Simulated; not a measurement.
**HfTe2: equation of state with LDA**

The system is HfTe2.

```
Hf Te
1.0
     3.99240    0.00000    0.00000
    -1.99620    3.45752    0.00000
     0.00000    0.00000    7.03236
Hf Te
1 2
Direct
  0.00000 0.00000 0.00000
  0.66667 0.33333 0.75270
  0.33333 0.66667 0.24730
```

The cell is a database's computed one.

```json
{
  "Program": "unnamed code",
  "Task": "equation of state",
  "Functional": "LDA",
  "Potentials or basis": "PseudoDojo LDA",
  "Cutoff": "1120 eV",
  "Density cutoff": "4480 eV",
  "k mesh": "8 × 8 × 4",
  "Occupations": "fermi-dirac, width 0.05 eV",
  "Spin": "no spin polarisation"
}
```

```yaml
Equilibrium_volume: "30.17 Å³/atom (rough: see the caveat)"
Bulk_modulus_at_fixed_shape_and_positions: 68 GPa (rough)
```

Energy against volume, from the lowest point:
```
volume (Å³/atom)  energy (meV/atom)
          30.416               0.00
          31.063               4.88
          31.711              14.81
          32.358              29.31
          33.005              47.90
          33.652              70.17
          34.299              95.74
```

All runs of the series together: 78 s on 2 threads of Arm Neoverse V1 (shared host).

Caveat: the minimum lies near or beyond the end of the volumes run; the cell was scaled at fixed shape and fractional positions, which overstates the stiffness of a crystal with free parameters, most of all of layers and chains. Spin-orbit coupling is left out, which matters for the levels of Hf, Te.
